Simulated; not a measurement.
A plane-wave DFT run (scalar-relativistic PAW potentials unless the input names others): input and command.

```yaml
crystal:
  lattice:
    - [3.1408770487, 0.0, 0.0]
    - [0.0, 3.1408770487, 0.0]
    - [0.0, 0.0, 4.42383794]
  atoms:
    - { symbol: Al, position: [0.5, 0.5, 0.5] }
    - { symbol: Ga, position: [0.0, 0.0, 0.0] }
    - { symbol: "N", position: [0.5, 0.0, 0.73826481] }
    - { symbol: "N", position: [0.0, 0.5, 0.26173519] }
basis:
  ecutwfc: 420
  ecutrho_ratio: 0
kpoints:
  mp_grid: { grid: [8, 8, 6] }
hamiltonian:
  xc: pbe
scf:
  occupations: { method: gaussian, width: 0.02 }
  max_iter: 80
output:
  forces: true
  eigenvalues: true
  stress: true
```

```bash
dft run input.yaml --threads 1 --pin off --max-ram 2560MiB --backend cpu --events-out ev --progress --plain --runs-dir out
```

Problem. What is wrong with this input?

Solution. The program refuses it, because of a density cutoff too low for products of the waves, which reach up to 4 times the waves' cutoff (basis.ecutrho_ratio: not typed → 0). Without that key it is accepted.

Abridged log:
```
Error: invalid value for `basis.ecutrho_ratio`: must be in [1, 1024]; got 0
```